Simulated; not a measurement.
input.yaml

```yaml
crystal:
  lattice:
    - [3.6360007066, 0.0, 0.0]
    - [-1.8180003533, 3.1488689801, 0.0]
    - [0.0, 0.0, 5.7826]
  atoms:
    - { symbol: Gd, position: [0.3333333333, 0.6666666667, 0.25], spin: 7.0 }
    - { symbol: Gd, position: [0.6666666667, 0.3333333333, 0.75], spin: 7.0 }
hamiltonian:
  xc: blyp
  pseudopotentials:
    kind: paw
    paw:
      Gd: "pseudopotentials/Gd.paw"
basis:
  ecutwfc: 420
  fft_grid_basis: typed
kpoints:
  mp_grid: { grid: [10, 10, 6], shift: [0, 0, 0] }
magnetization:
  spin_polarized: true
scf:
  occupations: { method: fermi_dirac, width: 0.05 }
relax:
  max_steps: 60
  f_tol: 0.01
  cell: {}
```

and its output:

```
Engine: dft, aarch64-unknown-linux-gnu
Pseudopotentials: kind: paw
Pseudopotential: Gd, paw, valence charge 18, recommended cutoff 420 eV (normal) 
Functional definition: BLYP
  parameter beta = 0.0042
  parameter a = 0.04918
  parameter b = 0.132
  parameter c = 0.2533
  parameter d = 0.349
  exchange = b88_x(beta = beta)
  correlation = lyp_c(a = a, b = b, c = c, d = d)
Crystal: 2 atoms, lattice volume = 66.207 Å³
Basis set: ecut = 420 eV, 1291 PW (Γ), exchange–correlation on 50×50×80 points (8 copies of the dense FFT grid, shifted against one another)
Bands: 30, of which v1, the nominal top of the filled ones, is band 18 counted from 1 (17 counted from 0)
Symmetry: 24 space group operations
Space group: P63/mmc (ITA 194), of the structure as read, at distance tolerance 4.0e-5 Å
Magnetic group: BNS 194.263 (UNI 1493), of the structure as read, at distance tolerance 4.0e-5 Å
k-points: 56 of 600
Non-local potential: Gd, projectors of the file, l = 0: 3, l = 1: 2, l = 2: 2, l = 3: 3
PAW form: soft (Blöchl's): semilocal exchange-correlation on the pseudo side does not see the compensation charge
PAW frozen core: Gd, regenerated for the run's functional, and the local potential with it (the file was generated under x = pbe(κ = 0.804, μ = 0.2195149727645171), c = pbe(β = 0.06672455060314922))
PAW one-centre angular grid: Gd, 590 points (default); XC on 64 Gauss nodes
Initial density: superposition of atomic densities (chi_scale 0.1, normalization cell)
Starting moments: Σ|m| = 14 μB on 2 of 2 sites
Initial wavefunctions: pseudopotential atomic-orbital guess
Functional: x = b88, c = lyp
iter 1 solved again at ethr=7.43e-4 eV; its pass at ethr=3.10e-3 eV (dr2=2.68e-1 eV) is discarded
SCF iter   1: F=—  HF=-18706.329065 eV  |F-HF|=—  |Δ(HF+E_count)|=         —  Δρ=2.59e-2 (↑6.70e-3 ↓2.59e-2)  dr2=2.65e-1  dr2_m=1.52e-1  M=14.171 μB ∫|m|=14.171 μB  β_m=0.30  ethr=7.43e-4  ⟨swp⟩=1.0  Hψ=15647  notcnv=0
Mixer restart at iter 1: flushing history
...
SCF iter   3: F=—  HF=-18706.719987 eV  |F-HF|=—  |Δ(HF+E_count)|=   3.69e-7  Δρ=3.96e-6 (↑2.57e-6 ↓3.96e-6)  dr2=3.55e-9  dr2_m=4.40e-9  M=14.979 μB ∫|m|=14.979 μB  β_m=0.58  ethr=3.97e-10  ⟨swp⟩=2.0  Hψ=5418  notcnv=0
SCF iter   4: F=—  HF=-18706.719987 eV  |F-HF|=—  |Δ(HF+E_count)|=   1.39e-8  Δρ=3.20e-6 (↑8.66e-7 ↓3.20e-6)  dr2=8.34e-9  dr2_m=1.90e-9  M=14.979 μB ∫|m|=14.979 μB  β_m=0.79  ethr=9.86e-12  ⟨swp⟩=2.2  Hψ=6173  notcnv=0
SCF iter   5: F=—  HF=-18706.719987 eV  |F-HF|=—  |Δ(HF+E_count)|=   4.39e-9  Δρ=4.02e-7 (↑4.02e-7 ↓3.23e-7)  dr2=1.52e-10  dr2_m=5.09e-11  M=14.980 μB ∫|m|=14.980 μB  β_m=0.90  ethr=9.86e-12  ⟨swp⟩=2.1  Hψ=5911  notcnv=0
SCF iter   6: F=—  HF=-18706.719987 eV  |F-HF|=—  |Δ(HF+E_count)|=  7.28e-12  Δρ=1.11e-7 (↑1.03e-7 ↓1.11e-7)  dr2=1.61e-11  dr2_m=4.47e-12  M=14.980 μB ∫|m|=14.980 μB  β_m=0.95  ethr=1.00e-12  ⟨swp⟩=2.0  Hψ=5377  notcnv=0
SCF iter   7: F=-18706.719987 eV  HF=-18706.719987 eV  |F-HF|=7.28e-12  |Δ(HF+E_count)|=  2.55e-11  Δρ=1.07e-7 (↑3.92e-8 ↓1.07e-7)  dr2=8.84e-12  dr2_m=2.12e-12  M=14.980 μB ∫|m|=14.980 μB  ethr=1.00e-12  ⟨swp⟩=4.9  Hψ=14492  notcnv=0
SCF 4 converged in 7 iterations: F = -18706.719987 eV  dr2 = 8.84e-12
relax step   4: F+E_penalty+E_count = -18706.71998715 eV  Δ(F+E_penalty+E_count) = -9.515e-4 eV  max|allowed force component| = 2.804e-17 eV/Å  Δτ_max = 0.0000 Å  P = +0.028 GPa  Ω = 69.585 Å³  stress off target by 3.59e-2 GPa  SCF on the basis re-selected at this cell (its energy is not comparable with the rows above)  (7 SCF iters)
basis re-selected at this cell: Δ(F+E_penalty+E_count) = -9.515e-4 eV, ΔP = +0.017 GPa vs the last step (what re-selecting the basis moved, of the pressure what is left beyond the Pulay correction that the steps carried, after the strain that the cell walked since its last selection, with what the two solves' SCF thresholds leave and, on support functions, any second-order correction that the steps lacked; it is no measure of the basis error at this ecutwfc). This SCF's stress stands 3.59e-2 GPa from its target on what of the cell is left free (relax.cell.stress_tol is 5.00e-2 GPa) and its largest allowed force component is 2.80e-17 eV/Å (relax.f_tol is 1.00e-2 eV/Å): within both
SCF converged after 7 iterations
Magnetization: 14.9796 μB (25.4898 up, 10.5102 down)
Absolute magnetization: 14.9796 μB (∫|ρ↑−ρ↓|, with the PAW one-centre terms)
Spin contamination: 0.0209 ħ² per cell (⟨S²⟩ above its minimum at these occupations)
Per-site moments (μB) at R_I (Å): [(7.2659367158681665, 1.5013741257405768), (7.265936715868164, 1.5013741257405768)]
Free energy (F): -18706.719987 eV
Harris-Foulkes:  -18706.719987 eV  (|F-HF|=7.28e-12)
Internal energy: -18706.677258 eV  (E = F + TS)
E sigma→0 (E₀):  -18706.698623 eV
Entropy (-TS):   -0.042729 eV (-21.365 meV/atom)
Fermi energy:    12.010719 eV
--- Per-component energies (eV) ---
  E_band       = -72.466414
  E_kinetic    = 801.569196
  E_local      = -4354.868635  (includes V_loc(G=0)·N_el)
  E_nonlocal   = 580.859029
  E_hartree    = 1800.241704
  E_xc         = -457.282103
  E_vxc        = -493.655060  (∫ρ·V_xc dr)
  E_paw        = -12950.221032  (= ΣΔE_a)
  E_vpaw       = -206.854597  (= ΣTr[D̂ρ^β])
  E_aug_tail   = 0.000000  (compensation charges beyond the density's cutoff)
  E_ewald      = -4127.255220
  E_core_change = 0.279801  (= ΣΔE_core)
  E_smearing   = -0.042729  (= −TS)
  E_closure    = 0.000000  (closes the sum)
  Σ components = -18706.719987   (vs F -18706.719987, Δ=0.00e0)
--- Forces (eV/Å), atoms counted from 1 ---
  atom   1  Gd    -0.00000000     0.00000000     0.00000000
  atom   2  Gd     0.00000000     0.00000000     0.00000000
  max |Σ_I F_I| component: 5.78e-19 eV/Å
--- Stress (GPa, compression-positive) ---
        0.023834       0.000000       0.000000
       -0.000000       0.023834       0.000000
        0.000000       0.000000       0.035889
  P = ⅓ Tr σ = 0.0279 GPa (0.279 kbar)
--- Relaxed structure (3 steps of the walk, 3 accepted, 1 SCFs on fresh bases) ---
  F+E_penalty+E_count = -18706.71998715 eV   max|allowed force component| = 2.804e-17 eV/Å   (the final SCF, on the basis selected at the relaxed cell)
  cell:  # Å, volume = 69.5851 Å³
    - [3.689578272170985, 0.0, 0.0]
    - [-1.8447891360854924, 3.195268512951169, 0.0]
    - [0.0, 0.0, 5.902445592915092]
  atoms:
    - { symbol: Gd, position: [0.3333333333333333, 0.6666666666666666, 0.25] }
    - { symbol: Gd, position: [0.6666666666666666, 0.3333333333333333, 0.7499999999999999] }
```

Open f shells have many self-consistent states, so the state found may not be the lowest.

Timing: the BLYP relaxation behind this (2 atoms in its input) needed 25 s of wall time on 4 threads (processor not recorded). The program was a development build.
